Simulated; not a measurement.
## Trial inputs on AlPd

The reference input for the program (plane-wave DFT with PAW):

```yaml
crystal:
  lattice:
    - [3.05052548, 0.0, 0.0]
    - [0.0, 3.05052548, 0.0]
    - [0.0, 0.0, 3.05052548]
  atoms:
    - { symbol: Al, position: [0.0, 0.0, 0.0] }
    - { symbol: Pd, position: [0.5, 0.5, 0.5] }
basis:
  ecutwfc: 420
kpoints:
  mp_grid: { grid: [8, 8, 8] }
hamiltonian:
  xc: pbe
scf:
  occupations: { method: gaussian, width: 0.1 }
output:
  forces: true
  stress: true
  eigenvalues: true
```

Command:

```bash
dft run input.yaml --threads 1 --pin off --max-ram 1331MiB --backend cpu --events-out ev --progress --plain --runs-dir out
```

The run converges in 6 SCF iterations on 35 irreducible k-points: pressure 4.02 GPa, no gap.

Settings here are deliberately varied, not converged. Each trial's input is given as a difference from the reference's; energies are extrapolated to zero smearing where there is one, and pressure is positive in compression.

Question: Trial 1 (left-handed cell):

```diff
 crystal:
   lattice:
-    - [3.05052548, 0.0, 0.0]
-    - [0.0, 3.05052548, 0.0]
-    - [0.0, 0.0, 3.05052548]
+    - [0.0, 3.05052548, 0.0]
+    - [3.05052548, 0.0, 0.0]
+    - [0.0, 0.0, 3.05052548]
 hamiltonian:
+  hubbard:
+    sites: [{ species: Pd, l: d, u_eff: 0.75 }]
+    projectors: ortho-atomic
 scf:
+  n_extra_bands: 1
+  max_iter: 86
```

How does this run end?

Answer: The run converges in 9 SCF iterations on 35 irreducible k-points: pressure 4.04 GPa, no gap. It warns that the count of filled bands differs between k-points. Under a U the state reached may not be the lowest.

Question: Trial 2:

```diff
 crystal:
   atoms:
-    - { symbol: Al, position: [0.0, 0.0, 0.0] }
-    - { symbol: Pd, position: [0.5, 0.5, 0.5] }
+    - { symbol: Al, position: [0.663, 0.852, 0.613] }
+    - { symbol: Pd, position: [1.163, 1.352, 1.113] }
 hamiltonian:
+  hubbard: { sites: [{ site: 4, l: d, u_eff: 3.0 }] }
 scf:
+  max_iter: 60
 output:
+  populations: true
+md:
+  n_steps: 4
+  timestep: 1.0
+  ensemble: nvt_langevin
```

What happens?

Answer: The program refuses the input:

```text
Error: invalid value for `md.temperature`: is required — the nvt_* ensembles, npt_langevin and the maxwell_boltzmann velocity draw need a target temperature in K
```

Next try, with these keys changed back:

```diff
-md:
-  n_steps: 4
-  timestep: 1.0
-  ensemble: nvt_langevin
```

The program refuses the input:

```text
Error: invalid value for `hamiltonian.hubbard.sites[].site`: index 4 out of range (n_sites = 2)
```

Next try, with these keys changed back:

```diff
 hamiltonian:
-  hubbard: { sites: [{ site: 4, l: d, u_eff: 3.0 }] }
```

The run converges in 6 SCF iterations on 35 irreducible k-points: the reference's energy to 0.01 meV per atom, pressure 4.02 GPa, no gap.

Question: Trial 3:

```diff
 basis:
+  ecutrho_ratio: 4
 kpoints:
-  mp_grid: { grid: [8, 8, 8] }
+  mp_grid: { grid: [8, 5, 9], shift: [0.25, 0.25, 0.25] }
```

How does this run end?

Answer: The run converges in 6 SCF iterations on 360 irreducible k-points: energy 1.07 meV per atom below the reference, pressure 4.10 GPa, no gap. It warns that the mesh lowers the symmetry.

Question: Trial 4:

```diff
 crystal:
   lattice:
-    - [3.05052548, 0.0, 0.0]
-    - [0.0, 3.05052548, 0.0]
-    - [0.0, 0.0, 3.05052548]
+    - [3.2772926092, 0.0, 0.0]
+    - [0.0, 3.2772926092, 0.0]
+    - [0.0, 0.0, 3.2772926092]
 basis:
-  ecutwfc: 420
+  ecutwfc: "31 Ry"
 kpoints:
-  mp_grid: { grid: [8, 8, 8] }
+  mp_grid: { kspacing: 0.78 }
 hamiltonian:
-  xc: pbe
+  xc: rpbe
+  dispersion: rvv10
 scf:
-  occupations: { method: gaussian, width: 0.1 }
+  occupations: { method: fermi_dirac, width: "300 K" }
+  mixing: { ndim: 1, globalisation: backtrack }
+  max_iter: 71
```

What happens?

Answer: The program refuses the input:

```text
Error: inconsistent input (hamiltonian.dispersion, hamiltonian.xc): `dispersion: rvv10` has no canonical (b, C) pairing for the chosen semilocal exchange/correlation — only rPW86-x + PBE96-c (the original rVV10) and r²SCAN are tabulated
```

Next try, with these keys changed back:

```diff
 hamiltonian:
-  dispersion: rvv10
```

The run converges in 7 SCF iterations on 4 irreducible k-points: pressure -16.87 GPa, no gap.

Question: Trial 5:

```diff
 kpoints:
-  mp_grid: { grid: [8, 8, 8] }
+  mp_grid: { grid: [7, 8, 2] }
 scf:
+  eigensolver: { real_solve: false }
+  max_iter: 8
+  convergence: { dr2_threshold: "1e-17 eV" }
 output:
-  stress: true
+  stress: false
```

What happens?

Answer: It warns that the mesh lowers the symmetry. The run stops unconverged after 8 SCF iterations:

```text
Error: did not converge after 8 iterations: dr2 = 5.03e-13 (threshold 1.00e-17), under the density mixer `msr1`, which `scf.mixing.algorithm: auto` chose by the deck's other keys (type `scf.mixing.algorithm: msr1` to keep it); raise `scf.max_iter`, which need not help a stalled SCF …
```

Next try, with these keys changed back:

```diff
 scf:
-  max_iter: 8
-  convergence: { dr2_threshold: "1e-17 eV" }
+  max_iter: 69
```

The run converges in 6 SCF iterations on 40 irreducible k-points: energy 98.4 meV per atom above the reference, no gap. It warns that the mesh lowers the symmetry.

Question: Trial 6:

```diff
 crystal:
+  symmetry: { time_reversal: false }
 kpoints:
-  mp_grid: { grid: [8, 8, 8] }
+  mp_grid: { grid: [4, 4, 4], shift: [0.28, 0.28, 0.13] }
+  band_path: { path: [VBM, CBM], npoints: 5 }
 scf:
-  occupations: { method: gaussian, width: 0.1 }
+  occupations: { method: tetrahedron }
```

What happens?

Answer: The program refuses the input:

```text
Error: inconsistent input (crystal.symmetry.time_reversal, crystal.symmetry.detect): time_reversal: false is refused where crystal.symmetry.detect is not typed false — with detection left on, false cannot take time reversal from the run: detection, or the section that takes its place, decides whether it is kept …
```

Next try, with these keys changed back:

```diff
 crystal:
-  symmetry: { time_reversal: false }
```

The run converges in 6 SCF iterations on 40 irreducible k-points: energy 1.18 meV per atom below the reference, pressure 3.85 GPa, no gap. It warns that the printed bands weren't solved further after the SCF; that the mesh lowers the symmetry; that forces and stress under tetrahedra may miss the energy's slope.

Question: Trial 7 (volume scaled):

```diff
 crystal:
   lattice:
-    - [3.05052548, 0.0, 0.0]
-    - [0.0, 3.05052548, 0.0]
-    - [0.0, 0.0, 3.05052548]
+    - [2.8211974634, 0.0, 0.0]
+    - [0.0, 2.8211974634, 0.0]
+    - [0.0, 0.0, 2.8211974634]
 hamiltonian:
+  dispersion: d4
 output:
-  forces: true
-  stress: true
+  forces: false
+  stress: false
```

How does this run end?

Answer: The run converges in 6 SCF iterations on 35 irreducible k-points: no gap.

Question: Trial 8:

```diff
 kpoints:
+  band_path: { path: [VBM, CBM], npoints: 5 }
 output:
-  stress: true
+  stress: false
```

How does this run end?

Answer: The run converges in 6 SCF iterations on 35 irreducible k-points: the reference's energy to 0.01 meV per atom, no gap.

Question: Trial 9 (volume scaled):

```diff
 crystal:
   lattice:
-    - [3.05052548, 0.0, 0.0]
-    - [0.0, 3.05052548, 0.0]
-    - [0.0, 0.0, 3.05052548]
+    - [3.1297951173, 0.0, 0.0]
+    - [0.0, 3.1297951173, 0.0]
+    - [0.0, 0.0, 3.1297951173]
 kpoints:
-  mp_grid: { grid: [8, 8, 8] }
+  mp_grid: { grid: [2, 2, 2] }
+md:
+  timestep: 1.0
+  n_steps: 6
+  ensemble: nvt_langevin
+  temperature: 100
+  initial_velocities: maxwell_boltzmann
+  seed: 25
```

What does the program give?

Answer: The trajectory runs its 6 steps, with temperatures 50, 42, 46, 38, 32, 20, 16 K; at its end: pressure -4.97 GPa, largest force 0.073 eV/Å, no gap. It warns that the SCF threshold is loose for the stress.

Question: Trial 10:

```diff
 basis:
-  ecutwfc: 420
+  ecutwfc: "18 Ha"
 kpoints:
-  mp_grid: { grid: [8, 8, 8] }
+  mp_grid: { grid: [4, 4, 4] }
 hamiltonian:
-  xc: pbe
+  xc: r2scan
+  hubbard: { sites: [{ species: Pd, l: d, u: 3.6, j: 0.63 }] }
+  dispersion: d3bjatm
 scf:
-  occupations: { method: gaussian, width: 0.1 }
+  occupations: { method: gaussian, width: 0.0062 }
 output:
+  optics: { e_range: [0, 10], sigma: 0.2 }
```

What happens?

Answer: The run converges in 9 SCF iterations on 10 irreducible k-points: pressure -1.90 GPa, no gap. It warns that the cutoff lies under the recommended one, 500 eV for these potentials; that the count of filled bands differs between k-points; that optics were asked on partly filled bands.